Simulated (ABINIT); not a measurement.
NbRu:

```
Ru Nb
1.0
     2.32893   -1.63712    0.00000
     2.32893    1.63712    0.00000
    -0.01449    0.00000    4.23709
Ru Nb
1 1
Direct
  0.50000 0.50000 0.50000
  0.00000 0.00000 0.00000
```

The cell comes from a database or a generator and needn't be the stable form of this composition.

Program: ABINIT 10.8.3 (patched build). Alike in all runs: task single point; potentials or basis JTH PAW PBE v2.0; no spin polarisation; cell as given; k mesh 10 × 10 × 6; cutoff (eV) 517; smearing fermi-dirac 0.05 eV.

Q: Order these runs on this cell by their pressure, lowest first.
A. level RPBE
B. level AM05
C. level r2SCAN
D. level WC
E. level PW91

A: B (-11.2 GPa), D (-8.8 GPa), C (-5.8 GPa), E (-2.6 GPa), A (0.5 GPa).

Caveats: the PAW data sets were made with another functional, which shifts forces and pressure a little.

Runs at the PBE level aren't shown here.

Time and hardware: 5 timed runs behind this (inputs of 2 atoms) took 80 s to 4.3 min of wall time each (median 83 s), on one thread of Arm Neoverse V2. The hosts were shared, so the times are rough.
